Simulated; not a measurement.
## InGa₃N₄: In vacancy

Computed with DFT PBE, scalar-relativistic, plane waves, PAW. Run with 420 eV cutoff, 3×3×2 k-mesh, shifted by half a step, Gaussian smearing of 0.01 eV, collinear spin.

Host crystal, relaxed:

```
CELL_PARAMETERS angstrom
3.30353 0.00000 0.00000
-1.65176 2.86094 0.00000
0.00000 0.00000 10.83082
ATOMIC_POSITIONS crystal
In 0.00000 0.00000 0.99831
Ga 0.66667 0.33333 0.25918
Ga 0.66667 0.33333 0.73804
Ga 0.00000 0.00000 0.49849
N 0.66667 0.33333 0.07958
N 0.66667 0.33333 0.55609
N 0.00000 0.00000 0.31662
N 0.00000 0.00000 0.79549
```

Supercell of 32 atoms, rows in host cell vectors: 0 2 0; -2 -2 0; 0 0 1. Atoms relax at the host's cell, keeping the symmetry that the supercell leaves at the site. The cell is small, so energies carry finite-size errors of tenths of an eV. The host's Kohn–Sham gap is 0.59 eV. Atoms are taken from and returned to the elements' standard states. Charged cells are corrected for image charges with the computed static dielectric tensor (mean 12.3) and aligned with the host's potential at far atoms (alignment terms reach 2.62 eV; the program doubts the alignment in some charges, where it is up to 2.62 eV). No band-filling term is added, and the Fermi level counts from the host's valence band top.

Defect: In vacancy set at (0.000, 0.000, 0.998) of the host cell. Before relaxation its nearest neighbours are 3 N at 2.10 Å, 1 N at 2.20 Å.

| charge | E_f at the valence band top (eV) | over the neutral state (eV) | moment (μB) | largest move (Å) | atoms near the site |
| --- | --- | --- | --- | --- | --- |
| +1 | 5.78 | 0.47 | 2.22 | 0.24 | 3 N at 2.17 Å, 1 N at 2.43 Å |
| 0 | 5.31 | 0.00 | 2.78 | 0.23 | 3 N at 2.16 Å, 1 N at 2.42 Å |
| -1 | 5.36 | 0.05 | 2.00 | 0.13 | 3 N at 2.15 Å, 1 N at 2.33 Å |
| -2 | 6.27 | 0.96 | 1.00 | 0.17 | 3 N at 2.06 Å, 1 N at 2.36 Å |
| -3 | 8.25 | 2.94 | 0.20 | 0.20 | 3 N at 2.00 Å, 1 N at 2.39 Å |

Among the charges computed the stable one is 0 at the valence band top, changing to -1 at 0.05 eV. In charge +1, -2, -3 the extra carrier would gain by moving to a band edge of the host, so it isn't bound in the gap. In charge +1, 0, -2, -3 the cell has partly filled bands: a level of the defect may be part filled, the carrier may sit in the host's bands, or levels may cross between the k points, so transitions that involve it are doubtful. Fractional moments come from partly filled bands of the small cell.

Timing: 9 of the runs behind this needed 4 to 74 s of wall time each (median 38 s), on 1 to 4 threads of Intel Xeon 6975P-C (Granite Rapids), where recorded. Of these: PBE single point (32 atoms), 5.7 s on 4 threads; PBE relaxation (5 runs, 31 atoms), 38 to 74 s each on 4 threads. Launch command of the longest: `dft run input.yaml --threads 4 --pin off --max-ram 10240MiB --backend cpu --events-out ev --progress --plain --runs-dir out`. The times give a sense of scale, and aren't a controlled comparison. Some machines were shared, so the times are rough. The program was a development build.
